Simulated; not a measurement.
All cells below were computed with r2SCAN (plane-wave PAW, no spin polarisation, atoms fixed as given).

Problem. Which of them gave these results: gap on the mesh 3.05 eV, pressure 0.9 GPa, largest force 0.80 eV/Å, largest positive Bader charge +2.52 e?
A.
Nb3Pb (500 eV, 7×7×7 mesh on the cell that ran, as a rule the primitive one, fermi-dirac 0.09 eV)
```
Pb Nb
1.0
     5.33228    0.00000    0.00000
     0.00000    5.33228    0.00000
     0.00000    0.00000    5.33228
Pb Nb
2 6
Direct
  0.00000 0.00000 0.00000
  0.50000 0.50000 0.50000
  0.25000 0.00000 0.50000
  0.50000 0.75000 0.00000
  0.75000 0.00000 0.50000
  0.50000 0.25000 0.00000
  0.00000 0.50000 0.75000
  0.00000 0.50000 0.25000
```
B.
SO2 (500 eV, 4×6×6 mesh on the cell that ran, as a rule the primitive one, methfessel-paxton 0.0679 eV)
```cif
data_structure
_symmetry_space_group_name_H-M 'Aea2'
_symmetry_Int_Tables_number 41
_cell_length_a 6.1002
_cell_length_b 5.9695
_cell_length_c 6.1705
_cell_angle_alpha 90.000
_cell_angle_beta 90.000
_cell_angle_gamma 90.000
_cell_volume 224.70
loop_
_atom_site_label
_atom_site_type_symbol
_atom_site_symmetry_multiplicity
_atom_site_Wyckoff_symbol
_atom_site_fract_x
_atom_site_fract_y
_atom_site_fract_z
_atom_site_occupancy
S1 S 4 a 0.00000 0.00000 0.00000 1
O1 O 8 b 0.14000 0.15000 0.11800 1
```
C.
NbIr (500 eV, 8×8×9 mesh on the cell that ran, as a rule the primitive one, fermi-dirac 0.1 eV)
```
Nb Ir
1.0
     4.00587    0.00000    0.00000
     0.00000    4.00587    0.00000
     0.00000    0.00000    3.83875
Nb Ir
2 2
Direct
  0.00000 0.50000 0.50000
  0.50000 0.00000 0.50000
  0.50000 0.50000 0.00000
  0.00000 0.00000 0.00000
```

Solution. B. The others gave NbIr: no gap, 8.4 GPa; Nb3Pb: no gap, 2.0 GPa.

Origins: NbIr, a database entry at a rescaled volume; SO2, a database entry at a rescaled volume; Nb3Pb, a database entry at a rescaled volume. Caveats for one or more cells: many states at the Fermi level without spin polarisation, so a magnetic state may lie lower.

Run times: 3 timed runs behind this (inputs of 4 to 8 atoms) took 83 s to 2.2 min of wall time each, on one thread (processor not recorded). Launch command of the longest: `dft run input.yaml --threads 1 --pin off --max-ram 2560MiB --backend cpu --events-out ev --progress --plain --runs-dir out`. The program was a development build.
